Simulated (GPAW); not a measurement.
Runs of GPAW 26.7.0 on CrN. Symmetry: F-43m, No. 216, cubic system. The conventional cell has a = 4.400 Å, b = 4.400 Å, c = 4.400 Å, α = 90.00°, β = 90.00°, γ = 90.00°. Around Cr (site symmetry -43m) lie 4 N at 1.91 Å. N (site symmetry -43m) is surrounded by 4 Cr at 1.91 Å. The cell comes from a database or a generator and needn't be the stable form of this composition.

| task | level | potentials or basis | U | cell | k mesh | cutoff (eV) | smearing | optimizer | fmax | max steps | convergence | band path | mesh quality | gap on the mesh (eV) | pressure (GPa) | moment (μB) | relaxed volume (Å³/atom) |
| --- | --- | --- | --- | --- | --- | --- | --- | --- | --- | --- | --- | --- | --- | --- | --- | --- | --- |
| electron localisation function | PBEsol+U | PAW data sets generated in the run's folder for this functional, pw | Cr d U = 8 eV | as given | 5 × 5 × 5 | 680 | fermi-dirac 0.01 eV | - | - | - | - | - | coarse | none | 37.3 | 3.00 | - |
| relaxation of cell and atoms | PBEsol+D3 | PAW data sets generated in the run's folder for this functional, pw | - | relaxed | 10 × 10 × 10 | 800 | fermi-dirac 0.05 eV | BFGS | 0.02 eV/Å | 60 | density=1e-05 forces=0.0001 | - | not flagged | none | -0.1 | 1.77 | 10.24 |
| single point | LDA | the program's PAW data sets (release 1.2.1) made for this functional, pw | - | as given | 10 × 10 × 10 | 800 | gaussian 0.1 eV | - | - | - | - | - | not flagged | none | -16.5 | 1.70 | - |
| relaxation of cell and atoms | PBEsol | PAW data sets generated in the run's folder for this functional, pw | - | relaxed | 10 × 10 × 10 | 800 | fermi-dirac 0.05 eV | BFGS | 0.02 eV/Å | 60 | density=1e-05 forces=0.0001 | - | not flagged | none | 0.0 | 1.82 | 10.38 |
| relaxation of cell and atoms | PBEsol+D3(BJ)+ATM | PAW data sets generated in the run's folder for this functional, pw | - | relaxed | 10 × 10 × 10 | 800 | fermi-dirac 0.05 eV | BFGS | 0.02 eV/Å | 60 | density=1e-05 forces=0.0001 | - | not flagged | none | -0.1 | 1.77 | 10.24 |
| band structure | PBEsol | PAW data sets generated in the run's folder for this functional, pw | - | as given | 10 × 10 × 10 | 800 | fermi-dirac 0.05 eV | - | - | - | - | GXWKGLUWLK,UX | not flagged | - | (a) | 1.89 | - |
| relaxation of cell and atoms | PBEsol+D4 | PAW data sets generated in the run's folder for this functional, pw | - | relaxed | 10 × 10 × 10 | 800 | fermi-dirac 0.05 eV | BFGS | 0.02 eV/Å | 60 | density=1e-05 forces=0.0001 | - | not flagged | none | -0.2 | 1.74 | (b) |

Alike in all rows: spin collinear, ferromagnetic start.

Q: Estimate the missing entries.

A: (a) -5.5; (b) 10.18.

Caveats: some runs use coarse meshes; a cell with one magnetic atom can't hold antiferromagnetic order, which such compounds often take; each step starts from the last one's moments, so a moment once lost doesn't come back (some runs); the real-space grid changes only in steps as the cell moves (some runs); pairwise dispersion overbinds metals, which lowers pressure and volume (some runs); the cutoff is short for stress and forces, so pressures can be off by a GPa or more (some runs); the pressure on the cell as given is tens of GPa (some runs); so large a pressure means that the cell lies far from this level's equilibrium, or that cutoff or potentials fall short (some runs).

A k mesh can miss the band edges.

A gap of «none» marks a metal or a gap under the smearing width.

Not every run made on this cell is shown here.

Time and hardware: 7 timed runs behind this (inputs of 2 atoms) needed 10 s to 3.4 min of wall time each (median 1.7 min), on one thread of Arm Neoverse V1 or Arm Neoverse V2. Of these: LDA single point, 38 s; PBEsol band structure, 1.7 min; PBEsol cell relaxation, 1.7 min; PBEsol+D3 cell relaxation, 1.8 min; PBEsol+D4 cell relaxation, 3.4 min. This isn't a like-for-like benchmark. The hosts were shared with other jobs.
